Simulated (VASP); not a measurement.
**ZrO2: single point with PBEsol**

**What was measured.**

From “The Role of Oxygen Vacancies in Phase Transition and the Optical Absorption Properties within Nanocrystalline ZrO2”, 2024, pmc:11173411, for a bulk crystal of ZrO2: band gap 5.83 eV (direct).

The system is ZrO2.

```
Zr O
1.0
     5.12647    0.00000   -0.02249
     0.00000    5.21638    0.00000
    -0.85402    0.00000    5.22356
Zr O
4 8
Cartesian
  1.2425 0.2240 1.0880
  3.4570 2.8322 1.5012
  3.0300 4.9924 4.1130
  0.8154 2.3842 3.6998
  0.0743 1.7652 1.7736
  4.6252 4.3734 0.8157
  4.1982 3.4512 3.4275
  -0.3527 0.8430 4.3854
  1.8886 3.9534 2.4974
  2.8109 1.3453 0.0919
  2.3839 1.2629 2.7036
  1.4616 3.8711 5.1092
```

```json
{"Program": "VASP 6.6.1", "Task": "single point", "Functional": "PBEsol", "Potentials or basis": "VASP PAW PBE potentials, release 64 (Zr_sv, O)", "Cutoff": "520 eV", "k mesh": "4 × 4 × 4", "Occupations": "gaussian, width 0.5 eV", "Spin": "no spin polarisation"}
```

| Property | Result |
| --- | --- |
| Pressure | 0.2 GPa |
| Largest force | 0.007 eV/Å |
| Band gap on the k mesh | 3.58 eV, indirect (least direct gap 3.66 eV) |

Forces on the atoms (eV/Å):
```
Zr   0.006 -0.002 -0.002
Zr  -0.006 -0.002  0.002
Zr  -0.006  0.002  0.002
Zr   0.006  0.002 -0.002
O   -0.001 -0.002 -0.001
O    0.001 -0.002  0.001
O    0.001  0.002  0.001
O   -0.001  0.002 -0.001
O   -0.004  0.002  0.001
O    0.004  0.002 -0.001
O    0.004 -0.002 -0.001
O   -0.004 -0.002  0.001
```

Stress tensor (GPa, compression positive):
```
0.23 0.00 0.00
0.00 0.16 0.00
0.00 0.00 0.14
```

Levels at points of the mesh, in eV from the valence-band top:
```tsv
k point	band 46	band 47	band 48	band 49	band 50	band 51
(0.00, 0.00, 0.00)	-0.48	-0.18	0.00	3.96	4.39	4.68
(0.50, 0.00, 0.00)	-0.59	-0.37	-0.08	3.58	4.55	4.67
(0.00, 0.50, 0.00)	-0.84	-0.42	-0.42	4.49	4.49	4.92
(0.50, 0.50, 0.00)	-0.93	-0.59	-0.59	4.28	4.28	4.63
(0.00, 0.00, 0.50)	-0.76	-0.45	-0.45	4.22	4.22	4.54
(0.50, 0.00, 0.50)	-0.91	-0.43	-0.43	3.82	3.82	4.88
(0.00, 0.50, 0.50)	-0.88	-0.61	-0.61	4.33	4.33	4.52
(0.50, 0.50, 0.50)	-1.04	-0.67	-0.67	4.10	4.10	4.64
```

It took 6.8 min on 1 thread of AMD EPYC 7R43 64-Core Processor (Zen 3), on a shared host, peak memory 0.3 GiB.

Measured direct gap of ZrO2: 5.83 eV (direct; quoted in “The Role of Oxygen Vacancies in Phase Transition and the Optical Absorption Properties within Nanocrystalline ZrO2”, 2024, pmc:11173411). This calculation gives 3.66 eV (-2.17 eV). Spin-orbit coupling on Zr is left out. The value is that of PBEsol on a finite k mesh, which can miss the band edges, without temperature or zero-point motion. Semilocal functionals fall short of measured gaps as a rule.

Caveat: the PAW data sets were made with another functional, which shifts forces and pressure a little.
